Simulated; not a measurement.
# MgTl: strain energy, fitted

MgTl, Pm-3m, a = 3.622 Å. The structure is a COD entry; whether it is the stable form wasn't checked. The program: PBEsol, PAW, 420 eV, Γ-centred 14×14×14 mesh on 2 atoms, Gaussian smearing 0.10 eV; no spin polarisation. Series: equal strain along all axes, cell held, atoms fixed by symmetry; x is the strain in per cent. y is the free energy over the unstrained cell, V0 = 23.768 Å³/atom.

```tsv
x (%)	y (meV/atom)
-3.0	?
-2.0	9.17
-1.0	1.61
0.0	0.00
1.0	3.68
2.0	12.01
3.0	24.38
```

Question: Fit y = c2 x² + c3 x³ to the other rows, turn c2 into a modulus, and predict the missing energy.

Answer: Least squares on the rows shown. y = 2.5121 x² + 0.084539 x³. In eV per unit strain² c2 is 25.12; the stiffness is B for this strain (E = 9/2 B V0 ε², shape held): 2 × 25.12 × 160.2 / (9 × 23.768) = 38 GPa. The unstrained cell keeps some stress along the strain, worth a slope of 1.14 meV/atom per %, which the form leaves out. With a term in x⁴ added, the coefficient of x² becomes 2.991, 19 % more, which shows how far this figure hangs on the form. At x = -3.0 the fit asked for gives 20.33 meV/atom. The run gave 23.40 meV/atom, so the fit is 3.07 meV/atom too low, 13 % of the span of the series, against an rms of 0.87 meV/atom on the fitted rows. The row lies outside the fitted range. With a term in x⁴ added, a fit to the same known rows predicts 14.50 meV/atom, further off still.

Spin–orbit coupling is left out, which can shift energies with elements as heavy as these.

Time and hardware: 7 of the runs behind this (PBEsol single point; inputs of 2 atoms) took 1.5 to 2.4 s of wall time each (median 1.9 s), on one thread of AMD EPYC 9R45 (Zen 5) or Intel Xeon 6975P-C (Granite Rapids). Launch command: `dft run input.yaml --threads 1 --pin off --max-ram 2560MiB --backend cpu --events-out ev --progress --plain --runs-dir out`. The hosts were shared with other jobs. The program was a development build.
